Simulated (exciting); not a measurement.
# HgSe: equation of state with PBE

HgSe:

```
Hg Se
1.0
     0.00000    3.03900    3.03900
     3.03900    0.00000    3.03900
     3.03900    3.03900    0.00000
Hg Se
1 1
Direct
  0.00000 0.00000 0.00000
  0.75000 0.75000 0.75000
```

```
Program                                  : exciting (release sodium)
Task                                     : equation of state
Functional                               : PBE
Potentials or basis                      : all-electron LAPW+lo, shipped species files, valence relativity iora*
rgkmax                                   : 7.5
k mesh                                   : 8 × 8 × 8
Occupations                              : fermi-dirac, width 0.05 eV
Spin                                     : no spin polarisation
gmaxvr (cutoff of density and potential) : 14 1/bohr
lmaxapw (and lmaxmat)                    : 10
lmaxvr                                   : 8
nempty                                   : 10
Valence relativity                       : iora*
Muffin-tin radii                         : Hg 2.29, Se 2.0 bohr
```

```yaml
Equilibrium_volume: outside the volumes run
```

Energy against volume, from the lowest point:
```tsv
volume (Å³/atom)	energy (meV/atom)
26.383	104.88
26.944	74.53
27.505	50.40
28.067	31.88
28.628	17.49
29.189	7.30
29.751	0.00
```

Caveat: the basis is light, so values aren't converged; the minimum lies near or beyond the end of the volumes run. The run has no spin-orbit coupling, so splittings on Hg are missing.
